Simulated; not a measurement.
## In2Pt (Damiaoite) under changes of volume

One of the cells (21.479 Å³/atom); the others are scaled copies at fixed shape and fractional positions:

```
Pt In
1.0
     0.00000    3.18200    3.18200
     3.18200    0.00000    3.18200
     3.18200    3.18200    0.00000
Pt In
1 2
Direct
  0.00000 0.00000 0.00000
  0.75000 0.75000 0.75000
  0.25000 0.25000 0.25000
```

* Program: an electronic-structure code
* Functional: PBEsol
* Potentials or basis: built-in PAW
* Cutoff: 420 eV (not typed: the program's choice for these potentials)
* k mesh: 7 × 7 × 7
* Occupations: fermi-dirac, width 0.05 eV
* Spin: no spin polarisation

| volume (Å³/atom) | energy over the lowest point (meV/atom) | pressure (GPa) |
| --- | --- | --- |
| 20.190 | ? | ? |
| 20.620 | 15.78 | 5.5 |
| 21.049 | 4.48 | 2.8 |
| 21.479 | 0.00 | 0.5 |
| 21.908 | 1.54 | -1.6 |
| 22.338 | 8.36 | -3.5 |
| 22.767 | 19.92 | -5.1 |

Question: What does the run at 20.190 Å³/atom give?

Answer: Energy over the lowest point 34.67 meV/atom; pressure 8.5 GPa.

Worked out: A Birch-Murnaghan fit of order 3 (a polynomial in V^(-2/3)) to the other rows has its minimum at 21.58 Å³/atom with B0 = V·E''(V) = 109 GPa and B' = 5.2. It gives 34.80 meV/atom at 20.190 Å³/atom, against the run's 34.67, and -dE/dV = 8.6 GPa, against 8.5.

Energies are extrapolated to zero smearing.

Caveats: the PAW data sets come from PBE, with cores solved anew for the run's functional, which leaves a small shift of forces and pressure.

Run times: 7 timed runs behind this (PBEsol single point; inputs of 3 atoms) took 1.2 to 1.6 s of wall time each (median 1.3 s), on 2 threads of Arm Neoverse V1. Launch command: `dft run input.yaml --threads 2 --pin off --max-ram 5632MiB --backend cpu --events-out ev --progress --plain --runs-dir out`. The hosts were shared with other jobs. The program was a development build.
